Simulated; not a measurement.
# TiRh: one cell under several functionals

Aim: hold the geometry of TiRh and change the functional (LDA, PBEsol, r²SCAN), with LAPW and PAW, to see how pressure and electronic structure move. Some runs scale the volume too.

Method: DFT, scalar-relativistic, functionals as named in each step.

## 1. Starting point

Symmetry: P4/mmm, No. 123, tetragonal system. The conventional cell has a = 2.988 Å, b = 2.988 Å, c = 3.350 Å, α = 90.00°, β = 90.00°, γ = 90.00°. Ti (site symmetry 4/mmm) is surrounded by 8 Rh at 2.70 Å and 4 Ti at 2.99 Å. Around Rh (site symmetry 4/mmm) lie 8 Ti at 2.70 Å and 4 Rh at 2.99 Å.

Structure file:

```cif
data_structure
_symmetry_space_group_name_H-M 'P4/mmm'
_symmetry_Int_Tables_number 123
_cell_length_a 2.9880
_cell_length_b 2.9880
_cell_length_c 3.3500
_cell_angle_alpha 90.000
_cell_angle_beta 90.000
_cell_angle_gamma 90.000
_cell_volume 29.91
loop_
_atom_site_label
_atom_site_type_symbol
_atom_site_symmetry_multiplicity
_atom_site_Wyckoff_symbol
_atom_site_fract_x
_atom_site_fract_y
_atom_site_fract_z
_atom_site_occupancy
Ti1 Ti 1 d 0.50000 0.50000 0.50000 1
Rh1 Rh 1 a 0.00000 0.00000 0.00000 1
```

The file gives the conventional cell by its symmetry; the runs use the cell typed in the input.

Atoms are numbered in the order of the input: Ti1, Rh2.

## 2. LDA, LAPW

Contents of input.yaml:

```yaml
crystal:
  lattice:
    - [2.988, 0.0, 0.0]
    - [0.0, 2.988, 0.0]
    - [0.0, 0.0, 3.35]
  atoms:
    - { symbol: Ti, position: [0.5, 0.5, 0.5] }
    - { symbol: Rh, position: [0.0, 0.0, 0.0] }
kpoints:
  mp_grid: { grid: [14, 14, 12] }
  band_path:
    path:
      - [0.0, 0.0, 0.0]
      - [0.0, 0.5, 0.0]
      - [0.5, 0.5, 0.0]
      - [0.0, 0.0, 0.0]
      - [0.0, 0.0, 0.5]
      - [0.0, 0.5, 0.5]
      - [0.5, 0.5, 0.5]
      - [0.0, 0.0, 0.5]
      - [0.0, 0.5, 0.0]
    npoints: 5
scf:
  occupations: { method: fermi_dirac, width: 0.05 }
hamiltonian:
  xc: lda
  pseudopotentials: { kind: all_electron, lapw: { basis_error: 0.00025 } }
output:
  forces: true
  stress: true
  eigenvalues: true
```

## 3. LDA, PAW

input.yaml, as its differences from that of step 2:

```diff
@@ -26,3 +26,3 @@
   xc: lda
-  pseudopotentials: { kind: all_electron, lapw: { basis_error: 0.00025 } }
+  pseudopotentials: { kind: paw }
 output:
@@ -31 +31,2 @@
   eigenvalues: true
+  efg: { contact_densities: true }
```

## 4. LDA, LAPW, volume × 1.04

Contents of input.yaml:

```yaml
crystal:
  lattice:
    - [3.0273202986, 0.0, 0.0]
    - [0.0, 3.0273202986, 0.0]
    - [0.0, 0.0, 3.3940840028]
  atoms:
    - { symbol: Ti, position: [0.5, 0.5, 0.5] }
    - { symbol: Rh, position: [0.0, 0.0, 0.0] }
kpoints:
  mp_grid: { grid: [14, 14, 12] }
scf:
  occupations: { method: fermi_dirac, width: 0.05 }
hamiltonian:
  xc: lda
  pseudopotentials: { kind: all_electron, lapw: { basis_error: 0.00025 } }
output:
  forces: true
  stress: true
  eigenvalues: true
```

## 5. LDA, PAW, volume × 1.04

input.yaml, as its differences from that of step 4:

```diff
@@ -14,3 +14,3 @@
   xc: lda
-  pseudopotentials: { kind: all_electron, lapw: { basis_error: 0.00025 } }
+  pseudopotentials: { kind: paw }
 output:
@@ -19 +19,2 @@
   eigenvalues: true
+  efg: { contact_densities: true }
```

## 6. PBEsol, LAPW

Contents of input.yaml:

```yaml
crystal:
  lattice:
    - [2.988, 0.0, 0.0]
    - [0.0, 2.988, 0.0]
    - [0.0, 0.0, 3.35]
  atoms:
    - { symbol: Ti, position: [0.5, 0.5, 0.5] }
    - { symbol: Rh, position: [0.0, 0.0, 0.0] }
kpoints:
  mp_grid: { grid: [14, 14, 12] }
  band_path:
    path:
      - [0.0, 0.0, 0.0]
      - [0.0, 0.5, 0.0]
      - [0.5, 0.5, 0.0]
      - [0.0, 0.0, 0.0]
      - [0.0, 0.0, 0.5]
      - [0.0, 0.5, 0.5]
      - [0.5, 0.5, 0.5]
      - [0.0, 0.0, 0.5]
      - [0.0, 0.5, 0.0]
    npoints: 5
scf:
  occupations: { method: fermi_dirac, width: 0.05 }
hamiltonian:
  xc: pbesol
  pseudopotentials: { kind: all_electron, lapw: { basis_error: 0.00025 } }
output:
  forces: true
  stress: true
  eigenvalues: true
```

## 7. PBEsol, PAW

input.yaml, as its differences from that of step 6:

```diff
@@ -26,3 +26,3 @@
   xc: pbesol
-  pseudopotentials: { kind: all_electron, lapw: { basis_error: 0.00025 } }
+  pseudopotentials: { kind: paw }
 output:
@@ -31 +31,2 @@
   eigenvalues: true
+  efg: { contact_densities: true }
```

## 8. PBEsol, LAPW, volume × 1.04

Contents of input.yaml:

```yaml
crystal:
  lattice:
    - [3.0273202986, 0.0, 0.0]
    - [0.0, 3.0273202986, 0.0]
    - [0.0, 0.0, 3.3940840028]
  atoms:
    - { symbol: Ti, position: [0.5, 0.5, 0.5] }
    - { symbol: Rh, position: [0.0, 0.0, 0.0] }
kpoints:
  mp_grid: { grid: [14, 14, 12] }
scf:
  occupations: { method: fermi_dirac, width: 0.05 }
hamiltonian:
  xc: pbesol
  pseudopotentials: { kind: all_electron, lapw: { basis_error: 0.00025 } }
output:
  forces: true
  stress: true
  eigenvalues: true
```

## 9. PBEsol, PAW, volume × 1.04

input.yaml, as its differences from that of step 8:

```diff
@@ -14,3 +14,3 @@
   xc: pbesol
-  pseudopotentials: { kind: all_electron, lapw: { basis_error: 0.00025 } }
+  pseudopotentials: { kind: paw }
 output:
@@ -19 +19,2 @@
   eigenvalues: true
+  efg: { contact_densities: true }
```

## 10. r²SCAN, LAPW

Contents of input.yaml:

```yaml
crystal:
  lattice:
    - [2.988, 0.0, 0.0]
    - [0.0, 2.988, 0.0]
    - [0.0, 0.0, 3.35]
  atoms:
    - { symbol: Ti, position: [0.5, 0.5, 0.5] }
    - { symbol: Rh, position: [0.0, 0.0, 0.0] }
kpoints:
  mp_grid: { grid: [14, 14, 12] }
  band_path:
    path:
      - [0.0, 0.0, 0.0]
      - [0.0, 0.5, 0.0]
      - [0.5, 0.5, 0.0]
      - [0.0, 0.0, 0.0]
      - [0.0, 0.0, 0.5]
      - [0.0, 0.5, 0.5]
      - [0.5, 0.5, 0.5]
      - [0.0, 0.0, 0.5]
      - [0.0, 0.5, 0.0]
    npoints: 5
scf:
  occupations: { method: fermi_dirac, width: 0.05 }
hamiltonian:
  xc: r2scan
  pseudopotentials: { kind: all_electron, lapw: { basis_error: 0.00025 } }
output:
  forces: true
  stress: true
  eigenvalues: true
```

## 11. r²SCAN, PAW

input.yaml, as its differences from that of step 10:

```diff
@@ -26,3 +26,3 @@
   xc: r2scan
-  pseudopotentials: { kind: all_electron, lapw: { basis_error: 0.00025 } }
+  pseudopotentials: { kind: paw }
 output:
@@ -31 +31,2 @@
   eigenvalues: true
+  efg: { contact_densities: true }
```

## 12. r²SCAN, LAPW, volume × 0.96

Contents of input.yaml:

```yaml
crystal:
  lattice:
    - [2.9476166712, 0.0, 0.0]
    - [0.0, 2.9476166712, 0.0]
    - [0.0, 0.0, 3.3047241796]
  atoms:
    - { symbol: Ti, position: [0.5, 0.5, 0.5] }
    - { symbol: Rh, position: [0.0, 0.0, 0.0] }
kpoints:
  mp_grid: { grid: [14, 14, 12] }
scf:
  occupations: { method: fermi_dirac, width: 0.05 }
hamiltonian:
  xc: r2scan
  pseudopotentials: { kind: all_electron, lapw: { basis_error: 0.00025 } }
output:
  forces: true
  stress: true
  eigenvalues: true
```

## 13. r²SCAN, PAW, volume × 0.96

input.yaml, as its differences from that of step 12:

```diff
@@ -14,3 +14,3 @@
   xc: r2scan
-  pseudopotentials: { kind: all_electron, lapw: { basis_error: 0.00025 } }
+  pseudopotentials: { kind: paw }
 output:
@@ -19 +19,2 @@
   eigenvalues: true
+  efg: { contact_densities: true }
```

(Steps that only read results are left out.)

Before running it: what results should come out? Wanted: pressure, LDA; pressure, PBEsol; pressure, r²SCAN; pressure, LDA, LAPW, volume × 1.04; pressure, PBEsol, LAPW, volume × 1.04; pressure, r²SCAN, LAPW, volume × 0.96.

As calculated:

| quantity | value |
| --- | --- |
| pressure, LDA (LAPW) | -11.96 GPa |
| pressure, PBEsol (LAPW) | -6.76 GPa |
| pressure, r²SCAN (LAPW) | -3.08 GPa |
| pressure, LDA, LAPW, volume × 1.04 | -17.99 GPa |
| pressure, PBEsol, LAPW, volume × 1.04 | -13.15 GPa |
| pressure, r²SCAN, LAPW, volume × 0.96 | 5.46 GPa |

In words: At the same cell the pressure rises in the order LDA (-12.0 GPa) < PBEsol (-6.8 GPa) < r²SCAN (-3.1 GPa) (LAPW): the lower it is, the smaller the cell that the functional wants. A straight line through the two r²SCAN volumes puts zero pressure near 14.74 Å³/atom. Over the pairs set side by side here (LDA, LDA, PBEsol, PBEsol, r²SCAN, r²SCAN), PAW stays within 0.02 GPa of LAPW.

Cost: 12 timed runs behind this (inputs of 2 atoms) took 18 s to 3.6 min of wall time each (median 1.8 min), on one thread (processor not recorded). The program was a development build.
